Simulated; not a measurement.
LaSb₁₂Os₄ — Sb-123 nuclear quadrupole resonance

Cell: a computed structure from the Materials Project (it need not be an observed phase), taken as it stands.

Space group Im-3 (No. 204); a = 9.3662 Å.

| site | Wyckoff | site symmetry | x | y | z |
| --- | --- | --- | --- | --- | --- |
| La | 2a | m-3. | 0.0000 | 0.0000 | 0.0000 |
| Sb | 24g | m.. | 0.1574 | 0.3404 | 0.0000 |
| Os | 8c | .-3. | 0.2500 | 0.2500 | 0.7500 |

One atom of each set is listed; the run and its k-mesh use a cell of 17 atoms with edges of 8.11, 8.11, 8.11 Å.

Method: Kohn–Sham DFT, r2SCAN, plane waves and PAW, scalar-relativistic, 500 eV cutoff, Γ-centred 5×5×5 k-points, Fermi–Dirac smearing 0.05 eV.

Sb-123: I = 7/2, Q = -692.0 mb (year-2017 value). Static lattice, zero field.

**Question.** At which frequencies do the Sb-123 NQR lines lie?

**Answer.** For I = 7/2 and η = 0 the lines are |C_Q|/14 times 1, 2 and 3; η shifts the lowest up most. At large η the states mix, and weaker lines appear at sums of the main ones; lines under 5 % of the strongest are left out.

| site | atoms | V_zz (10²¹ V/m²) | C_Q (MHz) | η | line frequencies (MHz) |
| --- | --- | --- | --- | --- | --- |
| Sb | 12 | -20.3 | 339 | 0.41 | 35.7, 45.6, 71.5, 81.3 |

**Question.** And for ¹²¹Sb (I = 5/2, Q = -543.0 mb) on Sb?

**Answer.** C_Q scales with Q to 266 MHz, with lines at 46.6, 77.5 MHz.

With no gap above 0.1 eV, as in a metal, the gradients converge slowly in k; expect changes of a tenth or more on a denser mesh. Without spin–orbit coupling the gradients at and beside Os can be off by some per cent, at some sites by more. With these PAW files V_zz is typically within 2 to 3 % of all-electron values, but misses above 10 % occur on Sb.

Hardware: 1 thread of Arm Neoverse V2 (aarch64; 8 cores open to the job, memory cap 2.5 GiB, no GPU), a shared host with a load of 0.9 a core. Wall time 2.9 min, CPU time 2.9 min, peak memory 2 GiB.
